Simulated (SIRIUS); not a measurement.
## TlI in SIRIUS: convergence with lmax of the potential

The system is TlI.

```
Tl I
1.0
     4.19800    0.00000    0.00000
     0.00000    4.19800    0.00000
     0.00000    0.00000    4.19800
Tl I
1 1
Direct
  0.00000 0.00000 0.00000
  0.50000 0.50000 0.50000
```

```yaml
Program: SIRIUS 7.12.0
Task: convergence study
Functional: PBE
Potentials_or_basis: all-electron FP-LAPW
Cutoff: 157 eV
Basis: apw+lo standard
k_mesh: 6 × 6 × 6
Occupations: fermi-dirac, width 0.05 eV
Spin: no spin polarisation
```

These are the settings of the first run; the series varies lmax of the potential, with any setting tied to it.

Hardware: 1 thread of Arm Neoverse V2, on a shared host.

| lmax of the potential | energy less the tightest run, at zero smearing (meV/atom) | SCF cycles | CPU time (s) | peak memory (GiB) |
| --- | --- | --- | --- | --- |
| 2 | 0.72 | 9 | 76 | 0.34 |
| 3 | 0.72 | 9 | 76 | 0.36 |
| 4 | 0.08 | 9 | 78 | 0.39 |
| 6 | 0.00 | 9 | 85 | 0.47 |
| 8 | 0.00 | 9 | 93 | 0.57 |
| 10 | 0.00 | 9 | 110 | 0.69 |

Against the tightest run, the energy stays within 1 meV/atom from 2 on. The tightest run that finished is the yardstick and may itself not be fully converged.
